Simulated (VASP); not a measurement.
# Cu3O2 (I4/mmm) in VASP: relaxation of cell and atoms with r2SCAN

Aim: the relaxation of cell and atoms of Cu3O2 with r2SCAN.

All numbers are computed with VASP 6.6.1; they aren't measurements. Logs are shortened: lines on timing, memory, paths and dates and some standing lists are left out, and cuts for length are marked.

## Step 1: The structure

It takes space group I4/mmm (No. 139, tetragonal). The conventional cell has a = 4.046 Å, b = 4.046 Å, c = 7.347 Å, α = 90.00°, β = 90.00°, γ = 90.00°. Cu (site symmetry 4/mmm) is surrounded by 4 O at 2.02 Å. Around Cu (site symmetry -4m2) lie 2 O at 1.84 Å. O (site symmetry mmm) is surrounded by 4 Cu at 1.84 to 2.02 Å.

The cell comes from a database or a generator and needn't be the stable form of this composition.

## Step 2: Relaxation of cell and atoms, r2SCAN

INCAR

```
ALGO     = Normal         # electronic algorithm
EDIFF    = 1E-6           # SCF threshold, eV
EDIFFG   = -0.005         # ionic threshold
ENCUT    = 600            # plane-wave cutoff, eV
IBRION   = 2              # ionic algorithm
ISIF     = 3              # what is computed and relaxed
ISMEAR   = 0              # smearing method
LASPH    = True           # aspherical terms in the spheres
LCHARG   = False          # write CHGCAR
LMIXTAU  = True         
LREAL    = False          # projectors in reciprocal space
LWAVE    = False          # write WAVECAR
METAGGA  = R2SCAN         # meta-GGA
NELM     = 60             # most SCF steps
NSW      = 60             # ionic steps
PREC     = Accurate       # precision mode
SIGMA    = 0.05           # smearing width, eV
```

KPOINTS

```
k-points
0
Gamma
  7 7 7
```

POSCAR

```
Cu3O2
1.0
   -2.0229820000      2.0229820000      3.6736170000
    2.0229820000     -2.0229820000      3.6736170000
    2.0229820000      2.0229820000     -3.6736170000
Cu O
3 2
Direct
    0.0000000000      0.0000000000      0.0000000000
    0.7500000000      0.2500000000      0.5000000000
    0.2500000000      0.7500000000      0.5000000000
    0.5000000000      0.0000000000      0.5000000000
    0.0000000000      0.5000000000      0.5000000000
```

Potentials or basis: VASP PAW PBE potentials, release 64 (Cu, O).

On the command line:

```console
> cat potpaw_PBE.64/Cu/POTCAR potpaw_PBE.64/O/POTCAR > POTCAR
> mpirun -np 1 vasp_std > vasp.out
```

OUTCAR:

```text
EDIFF = 1E-6
   EDIFFG = -0.005
   ENCUT = 600
   IBRION = 2
   ISIF = 3
   ISMEAR = 0
   LASPH = True
   LREAL = False
   METAGGA = R2SCAN
   NELM = 60
   NSW = 60
   PREC = Accurate

 ion  position               nearest neighbor table
   1  0.000  0.000  0.000-   4 2.02   5 2.02   5 2.02   4 2.02   2 2.73   3 2.73   2 2.73   3 2.73
                             2 2.73   2 2.73   3 2.73   3 2.73
   2  0.750  0.250  0.500-   4 1.84   5 1.84   1 2.73   1 2.73   1 2.73   1 2.73
   3  0.250  0.750  0.500-   4 1.84   5 1.84   1 2.73   1 2.73   1 2.73   1 2.73
   4  0.500  0.000  0.500-   2 1.84   3 1.84   1 2.02   1 2.02
   5  0.000  0.500  0.500-   2 1.84   3 1.84   1 2.02   1 2.02

  LATTYP: Found a body centered tetragonal cell.
 ALAT       =     4.0459640000
 C/A-ratio  =     1.8159415160

  Lattice vectors:

 A1 = (  -2.0229820000,   2.0229820000,   3.6736170000)
 A2 = (   2.0229820000,  -2.0229820000,   3.6736170000)
 A3 = (   2.0229820000,   2.0229820000,  -3.6736170000)

Analysis of symmetry for initial positions (statically):
=====================================================================
 Subroutine PRICEL returns:
 Original cell was already a primitive cell.

 Routine SETGRP: Setting up the symmetry group for a
 body centered tetragonal supercell.

 Subroutine GETGRP returns: Found 16 space group operations
 (whereof 16 operations were pure point group operations)
 out of a pool of 16 trial point group operations.

The static configuration has the point symmetry D_4h.

Analysis of symmetry for dynamics (positions and initial velocities):
=====================================================================
 Subroutine PRICEL returns:
 Original cell was already a primitive cell.

 Routine SETGRP: Setting up the symmetry group for a
 body centered tetragonal supercell.

 Subroutine GETGRP returns: Found 16 space group operations
 (whereof 16 operations were pure point group operations)
 out of a pool of 16 trial point group operations.

The dynamic configuration has the point symmetry D_4h.

 Subroutine INISYM returns: Found 16 space group operations
 (whereof 16 operations are pure point group operations),
 and found     1 'primitive' translations

----------------------------------------------------------------------------------------

                                     Primitive cell

[... 119 lines left out ...]
  Thomas-Fermi vector in A             =   2.599583
   LORBIT       =      0    0 simple, 1 ext, 2 COOP (PROOUT), +10 PAW based schemes
   METAGGA = R2SCAN    functional components
   LHFCALC =     F    Hartree Fock is set to
   AEXX    =    0.0000 exact exchange contribution
   IVDW    =     0    specifies the selected vdW correction
   LEPSILON=     F    determine dielectric tensor
   LRPA    =     F    only Hartree local field effects (RPA)
 conjugate gradient relaxation of ions
 non-spin polarized calculation
 Gauss-broadening in eV      SIGMA  =   0.05
  energy-cutoff  :      600.00
  volume of cell :       60.14
 maximum number of plane-waves:      2023
 NGX is ok and might be reduce to    40
   NGX = 19   NGY = 19   NGZ = 19

--------------------------------------- Ionic step        1  -------------------------------------------

 number of electron      45.0000020 magnetization

 Free energy of the ion-electron system (eV)
  ---------------------------------------------------
  ext. energy  EPLUGINS =         0.00000000
  ---------------------------------------------------
  free energy    TOTEN  =       -46.53503294 eV

  energy without entropy =      -46.53125492  energy(sigma->0) =      -46.53314393

------------------------ aborting loop because EDIFF is reached ----------------------------------------

  FORCE on cell =-STRESS in cart. coord.  units (eV):
  Direction    XX          YY          ZZ          XY          YZ          ZX
  --------------------------------------------------------------------------------------
  -------------------------------------------------------------------------------------
  Total       -1.1039626     -1.1039626     -1.7625533      0.0000000      0.0000000      0.0000000
  in kB      -29.4121675    -29.4121675    -46.9585769      0.0000000      0.0000000      0.0000000
  external PRESSURE =     -35.2609706 kB  Pullay stress =       0.0000000 kB
[... 98 lines left out ...]
  FREE ENERGIE OF THE ION-ELECTRON SYSTEM (eV)
  ---------------------------------------------------
  free  energy   TOTEN  =       -46.5521316731 eV

  energy  without entropy=      -46.5483888129  energy(sigma->0) =      -46.55026024

[... ionic steps 4 to 8 ...]

--------------------------------------- Ionic step        9  -------------------------------------------

 number of electron      44.9999991 magnetization

------------------------ aborting loop because EDIFF is reached ----------------------------------------
[... 73 lines left out ...]
--------------------------------------- Ionic step       11  -------------------------------------------

 number of electron      44.9999992 magnetization

 Free energy of the ion-electron system (eV)
  ---------------------------------------------------
  ext. energy  EPLUGINS =         0.00000000
  ---------------------------------------------------
  free energy    TOTEN  =       -46.55647343 eV

  energy without entropy =      -46.55269550  energy(sigma->0) =      -46.55458447

 E-fermi :   4.5410     XC(G=0): -12.0230

 val. band max:        4.5254392525   @ k =  -0.4286   0.1429  -0.0000
 cond. band min:       4.5475166188   @ k =  -0.4286   0.4286   0.2857
 fundamental gap:      0.0220773663
 Fermi energy:         4.5409581125

 k-point     1 :       0.0000    0.0000    0.0000
  band No.  band energies     occupation
      1     -15.9351      2.00000
      2     -14.6671      2.00000
      3      -2.3356      2.00000
      4      -1.3955      2.00000
      5      -1.3954      2.00000
      6      -0.7838      2.00000
[... 709 lines left out ...]
     26       9.9761      0.00000
     27      12.9706      0.00000

 [... further k-points ...]

------------------------ aborting loop because EDIFF is reached ----------------------------------------

  FORCE on cell =-STRESS in cart. coord.  units (eV):
  Direction    XX          YY          ZZ          XY          YZ          ZX
  --------------------------------------------------------------------------------------
  -------------------------------------------------------------------------------------
  Total       -0.0157397     -0.0157397     -0.0140152      0.0000000      0.0000000      0.0000000
  in kB       -0.4329336     -0.4329336     -0.3854987      0.0000000      0.0000000      0.0000000
  external PRESSURE =      -0.4171220 kB  Pullay stress =       0.0000000 kB
[... 20 lines left out ...]
  FREE ENERGIE OF THE ION-ELECTRON SYSTEM (eV)
  ---------------------------------------------------
  free  energy   TOTEN  =       -46.5564734320 eV

  energy  without entropy=      -46.5526955040  energy(sigma->0) =      -46.55458447

 reached required accuracy - stopping structural energy minimisation
```

CONTCAR:

```text
Cu3O2
   1.00000000000000
    -1.9964584562803693    1.9964584562803693    3.6534744613711330
     1.9964584562803693   -1.9964584562803693    3.6534744613711330
     1.9964584562803693    1.9964584562803693   -3.6534744613711330
  Cu              O
     3     2
Direct
     0.0000000000000000    0.0000000000000000    0.0000000000000000
     0.7500000000000000    0.2500000000000000    0.5000000000000000
     0.2500000000000000    0.7500000000000000    0.5000000000000000
     0.5000000000000000    0.0000000000000000    0.5000000000000000
     0.0000000000000000    0.5000000000000000    0.5000000000000000

  0.00000000E+00  0.00000000E+00  0.00000000E+00
  0.00000000E+00  0.00000000E+00  0.00000000E+00
  0.00000000E+00  0.00000000E+00  0.00000000E+00
  0.00000000E+00  0.00000000E+00  0.00000000E+00
  0.00000000E+00  0.00000000E+00  0.00000000E+00
```

Wall time 39 min (1 thread of AMD EPYC 9R45 (Zen 5), shared host); peak memory 0.27 GiB.

What came out:

* Free energy: -46.5565 eV
* Relaxed volume: 11.65 Å³/atom
* Relaxed cell: a = 4.617 Å, b = 4.617 Å, c = 4.617 Å, α = 128.76°, β = 128.76°, γ = 75.39°
* Space group after relaxing (to 0.05 Å): I4/mmm (No. 139)
* Energy gained by relaxing: 4.3 meV/atom
* Ionic steps: 11
* Pressure after relaxing: 0.0 GPa
* Band gap on the k mesh: none (metal or under the smearing width)

Step by step:
```tsv
step	energy change (eV)	largest force (eV/Å)	pressure (GPa)	volume (Å³)
1	0.0000	0.0000	-3.53	60.14
2	-0.0083	0.0000	2.33	57.86
3	-0.0171	0.0000	-0.30	58.77
4	-0.0210	0.0000	0.00	58.33
5	-0.0206	0.0000	0.37	57.90
6	-0.0214	0.0000	0.24	58.14
7	-0.0214	0.0000	0.28	58.16
8	-0.0213	0.0000	0.13	58.24
9	-0.0214	0.0000	0.09	58.17
10	-0.0214	0.0000	-0.11	58.27
11	-0.0214	0.0000	-0.04	58.25
```

Final structure:
```
CELL_PARAMETERS angstrom
-1.99646 1.99646 3.65347
1.99646 -1.99646 3.65347
1.99646 1.99646 -3.65347
ATOMIC_POSITIONS crystal
Cu 0.00000 0.00000 0.00000
Cu 0.75000 0.25000 0.50000
Cu 0.25000 0.75000 0.50000
O 0.50000 0.00000 0.50000
O 0.00000 0.50000 0.50000
```

Caveat: the PAW data sets were made with another functional, which shifts forces and pressure a little; an odd number of electrons without spin polarisation forces a metal; a magnetic or distorted state may lie lower; the run has no spin polarisation; semilocal functionals often make such compounds metallic where correlation or magnetic order opens a gap, which also shifts bond lengths. With open d or f shells a metallic result of r2SCAN can be an artefact of self-interaction; +U or a hybrid may open a gap.

## Step 3: For comparison

An earlier run on the cell as given: functional PBEsol; potentials or basis VASP PAW PBE potentials, release 64 (Cu, O); cutoff 520 eV; k mesh 9 × 9 × 9; occupations fermi-dirac, width 0.05 eV; no spin polarisation.

- Pressure: -5.4 GPa
- Band gap on the k mesh: none (metal or under the smearing width)
